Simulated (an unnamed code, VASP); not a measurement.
TaS: VASP beside the unnamed code

```
Ta S
1.0
     3.28089    0.00000    0.00000
    -1.64044    2.84133    0.00000
     0.00000    0.00000    3.33271
Ta S
1 1
Cartesian
  1.6404 0.9471 0.0000
  0.0000 0.0000 1.6664
```

The cell comes from a database or a generator and needn't be the stable form of this composition.

Alike in both runs: task relaxation of cell and atoms; functional LDA; k mesh 9 × 9 × 8; occupations fermi-dirac, width 0.05 eV; no spin polarisation.

```csv
,VASP,unnamed code
version,VASP 6.6.1,unnamed code
potentials or method,"VASP PAW LDA potentials, release 64 (Ta_pv, S)",unnamed-code PAW
plane-wave cutoff (eV),600,420
valence electrons in the cell,17,19
```

```tsv
	VASP	unnamed code	unnamed code less VASP
gap on the k mesh at the Fermi level, each at its own relaxed structure (eV)	none	none	-
relaxed volume (Å³/atom)	14.78	14.73	-0.050
relaxed cell length with the largest relative difference (Å)	3.281	3.275	-0.0062
energy change over the relaxation (meV/atom)	-24	-28	-4.0
```

A gap of «none» marks a metal or a gap that the smearing closes. The two sets of potentials don't hold the same shells in valence.

Caveats: the plane-wave basis is chosen anew once the cell has moved, so the energies of steps on either side of that aren't comparable (unnamed code); the PAW data sets come from PBE, with cores solved anew for the run's functional, which leaves a small shift of forces and pressure (unnamed code). The runs have no spin-orbit coupling, so splittings on Ta are missing.

Cost of the runs:

|  | VASP | unnamed code |
| --- | --- | --- |
| wall time | not given | 11 s |
| run on | 1 core | 2 threads |
| processor | Intel Xeon 6975P-C (Granite Rapids) | Arm Neoverse V1 |
| launch command | `mpirun -np 1 vasp_std > vasp.out` | `dft run input.yaml --threads 2 --pin off --max-ram 5632MiB --backend cpu --events-out ev --progress --plain --runs-dir out` |

Each run was timed once on a host shared with other jobs, which can slow it. The unnamed code's time covers its whole relaxation, of 6 steps. The unnamed code was a development build. These times show the scale of the cost.
